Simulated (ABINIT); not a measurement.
# TiP (P6_3/mmc) in ABINIT: single point with LDA

Aim: the single point of TiP with LDA.

All numbers are computed with ABINIT 10.8.3 (patched build); they aren't measurements. Logs are shortened: lines on timing, memory, paths and dates and some standing lists are left out, and cuts for length are marked. The log counts tension as positive stress, the text compression.

## Step 1: The undisturbed crystal

The structure is hexagonal, space group P6_3/mmc (No. 194). The conventional cell has a = 4.234 Å, b = 4.234 Å, c = 4.871 Å, α = 90.00°, β = 90.00°, γ = 120.00°. Ti (site symmetry -6m2) has 5 P at 2.44 Å as nearest neighbours. P (site symmetry -6m2) is surrounded by 5 Ti at 2.44 Å.

The cell comes from a database or a generator and needn't be the stable form of this composition.

## Step 2: Single point, LDA (cell relaxed)

Input file run.abi:

```
# Pseudopotentials
pp_dirpath "./"
pseudos "Ti.upf, P.upf"

# Structure
acell 3*1.0 Angstrom
rprim
     4.1496414900     0.0000000000     0.0000000000
    -2.0748207400     3.5936949400     0.0000000000
     0.0000000000     0.0000000000     4.7767703100
ntypat 2
znucl 22 15
natom 4
typat 1 1 2 2
xred
     0.3333333300     0.6666666700     0.2500000000
     0.6666666700     0.3333333300     0.7500000000
     0.6666666700     0.3333333300     0.2500000000
     0.3333333300     0.6666666700     0.7500000000
chkprim 0
chksymtnons 0
tolsym 1.0e-6

# Plane-wave basis
ecut 42.0

# k points
kptopt 1
ngkpt 5 5 4
nshiftk 1
shiftk 0.0 0.0 0.0

# Exchange and correlation
ixc 7

# Bands and occupations
nband 21
occopt 3
tsmear 0.00183747

# SCF cycle
nstep 100
tolvrs 1.0e-10

# Output
iomode 3
prtwf 0
prteig 0
prtebands 0
prtden 1
prtvha 1
prtvclmb 1
prtpot 1
prtelf 1
```

Potentials or basis: PseudoDojo NC SR LDA v0.4.1 standard.

Launch:

```console
> mpirun --bind-to none -np 4 abinit run.abi > log 2>&1
```

run.abo:

```text
.Version 10.8.3 of ABINIT
 Symmetries : space group P6_3/m m c (#194); Bravais hP (primitive hexag.)
================================================================================
 Values of the parameters that define the memory need of the present run
     intxc =       0    ionmov =       0      iscf =       7    lmnmax =       6
     lnmax =       6     mgfft =      54  mpssoang =       3    mqgrid =    3001
     natom =       4  nloc_mem =       1    nspden =       1   nspinor =       1
    nsppol =       1      nsym =      24    n1xccc =    2501    ntypat =       2
    occopt =       3   xclevel =       1
       mpw =        6290          nfft =      124416          nkpt =          15
================================================================================
================================================================================

--------------------------------------------------------------------------------
------------- Echo of variables that govern the present computation ------------
--------------------------------------------------------------------------------
 -outvars: echo values of preprocessed input variables --------
            acell      1.8897261259E+00  1.8897261259E+00  1.8897261259E+00 Bohr
              amu      4.78800000E+01  3.09737620E+01
          chkprim           0
      chksymtnons           0
             ecut      4.20000000E+01 Hartree
              ixc           7
         kptrlatt        5    0    0      0    5    0      0    0    4
          kptrlen      3.61071506E+01
            natom           4
            nband          21
            ngfft          48      48      54
             nkpt          15
            nstep         100
             nsym          24
           ntypat           2
           occopt           3
        prtebands           0
           prteig           0
           prtelf           1
           prtpot           1
         prtvclmb           1
           prtvha           1
            prtwf           0
            rprim      4.1496414900E+00  0.0000000000E+00  0.0000000000E+00
                      -2.0748207400E+00  3.5936949400E+00  0.0000000000E+00
                       0.0000000000E+00  0.0000000000E+00  4.7767703100E+00
          spgroup         194
           tolsym      1.00000000E-06
           tolvrs      1.00000000E-10
           tsmear      1.83747000E-03 Hartree
            typat      1  1  2  2
           xangst      3.3333342356E-09  2.3957966267E+00  1.1941925775E+00
                       2.0748207467E+00  1.1978983133E+00  3.5825777325E+00
                       2.0748207467E+00  1.1978983133E+00  1.1941925775E+00
                       3.3333342356E-09  2.3957966267E+00  3.5825777325E+00
            xcart      6.2990887915E-09  4.5273994778E+00  2.2566969131E+00
                       3.9208429716E+00  2.2636997389E+00  6.7700907392E+00
                       3.9208429716E+00  2.2636997389E+00  2.2566969131E+00
[... 166 lines left out ...]
 cartesian coordinates (angstrom) at end:
    1      0.00000000333333     2.39579662666667     1.19419257750000
    2      2.07482074666666     1.19789831333333     3.58257773250000
    3      2.07482074666666     1.19789831333333     1.19419257750000
    4      0.00000000333333     2.39579662666667     3.58257773250000

 cartesian forces (hartree/bohr) at end:
    1      0.00000000000000     0.00000000000000    -0.00000000000000
    2     -0.00000000000000    -0.00000000000000    -0.00000000000000
    3      0.00000000000000     0.00000000000000    -0.00000000000000
    4     -0.00000000000000    -0.00000000000000    -0.00000000000000
 frms,max,avg= 6.3371692E-26 1.1647307E-25   0.000E+00  0.000E+00  0.000E+00 h/b

 cartesian forces (eV/Angstrom) at end:
    1      0.00000000000000     0.00000000000000    -0.00000000000000
    2     -0.00000000000000    -0.00000000000000    -0.00000000000000
    3      0.00000000000000     0.00000000000000    -0.00000000000000
    4     -0.00000000000000    -0.00000000000000    -0.00000000000000
 frms,max,avg= 3.2587034E-24 5.9892862E-24   0.000E+00  0.000E+00  0.000E+00 e/A
 length scales=  1.889726125908  1.889726125908  1.889726125908 bohr
              =  1.000000000000  1.000000000000  1.000000000000 angstroms
 Fermi (or HOMO) energy (hartree) =   0.28478   Average Vxc (hartree)=  -0.39662
 Eigenvalues (hartree) for nkpt=  15  k points:
 kpt#   1, nband= 21, wtk=  0.01000, kpt=  0.0000  0.0000  0.0000 (reduced coord)
  -1.79120   -1.79034   -0.93400   -0.93328   -0.93328   -0.93117   -0.93117   -0.92881
  -0.16399   -0.08233    0.13222    0.15520    0.15520    0.17616    0.17616    0.26093
   0.26093    0.28272    0.31421    0.33671    0.33671
      occupation numbers for kpt#   1
   2.00000    2.00000    2.00000    2.00000    2.00000    2.00000    2.00000    2.00000
   2.00000    2.00000    2.00000    2.00000    2.00000    2.00000    2.00000    2.00000
   2.00000    1.50854    0.00000    0.00000    0.00000
 prteigrs : prtvol=0 or 1, do not print more k-points.

--- !EnergyTerms
iteration_state     : {dtset: 1, }
comment             : Components of total free energy in Hartree
kinetic             :  5.24538872738411E+01
hartree             :  3.43411547099038E+01
xc                  : -2.15236781914472E+01
Ewald energy        : -8.76898456305873E+01
psp_core            :  3.09442160725890E+00
local_psp           : -1.16136908588626E+02
non_local_psp       :  2.72211463242722E+00
internal            : -1.32738854187229E+02
'-kT*entropy'       : -1.85112174480104E-03
total_energy        : -1.32740705308974E+02
total_energy_eV     : -3.61205860272643E+03
band_energy         : -1.63336460819085E+01
...

 Cartesian components of stress tensor (hartree/bohr^3)
  sigma(1 1)=  1.14502497E-07  sigma(3 2)=  0.00000000E+00
  sigma(2 2)=  1.14527353E-07  sigma(3 1)=  0.00000000E+00
  sigma(3 3)=  1.25276333E-07  sigma(2 1)= -8.95639444E-12

-Cartesian components of stress tensor (GPa)         [Pressure= -3.4747E-03 GPa]
- sigma(1 1)=  3.36877978E-03  sigma(3 2)=  0.00000000E+00
- sigma(2 2)=  3.36951105E-03  sigma(3 1)=  0.00000000E+00
- sigma(3 3)=  3.68575697E-03  sigma(2 1)= -2.63506222E-07

== END DATASET(S) ==============================================================
================================================================================

 -outvars: echo values of variables after computation  --------
            acell      1.8897261259E+00  1.8897261259E+00  1.8897261259E+00 Bohr
           etotal     -1.3274070531E+02
            fcart      1.1207786284E-25  3.8063636325E-27 -0.0000000000E+00
                      -1.1647307314E-25 -8.7546366973E-26 -0.0000000000E+00
                       6.5928154610E-27  1.1545970157E-25 -0.0000000000E+00
                      -2.1976051537E-27 -3.1719698234E-26 -0.0000000000E+00
            rprim      4.1496414900E+00  0.0000000000E+00  0.0000000000E+00
                      -2.0748207400E+00  3.5936949400E+00  0.0000000000E+00
                       0.0000000000E+00  0.0000000000E+00  4.7767703100E+00
           strten      1.1450249727E-07  1.1452735274E-07  1.2527633304E-07
                       0.0000000000E+00  0.0000000000E+00 -8.9563944433E-12
           xangst      3.3333342356E-09  2.3957966267E+00  1.1941925775E+00
                       2.0748207467E+00  1.1978983133E+00  3.5825777325E+00
                       2.0748207467E+00  1.1978983133E+00  1.1941925775E+00
                       3.3333342356E-09  2.3957966267E+00  3.5825777325E+00
             xred      3.3333333333E-01  6.6666666667E-01  2.5000000000E-01
                       6.6666666667E-01  3.3333333333E-01  7.5000000000E-01
                       6.6666666667E-01  3.3333333333E-01  2.5000000000E-01
                       3.3333333333E-01  6.6666666667E-01  7.5000000000E-01
 Calculation completed.
```

It took 25 s on 4 MPI ranks of AMD EPYC 9R45 (Zen 5), shared host; peak memory 0.36 GiB.

What came out:

```yaml
Free_energy: -3612.0586 eV
Pressure: 0.0 GPa
Band_gap_on_the_k_mesh: none (metal or under the smearing width)
Valence_electrons_inside_the_program's_atomic_spheres: Ti 9.60; P 2.90
```

Levels at points of the mesh, in eV from the Fermi level:
```csv
k point,band 15,band 16,band 17,band 18,band 19,band 20
"(0.00, 0.00, 0.00)",-2.96,-0.65,-0.65,-0.06,0.80,1.41
"(0.00, 0.00, 0.50)",-3.58,-3.58,1.19,1.19,1.19,1.19
```
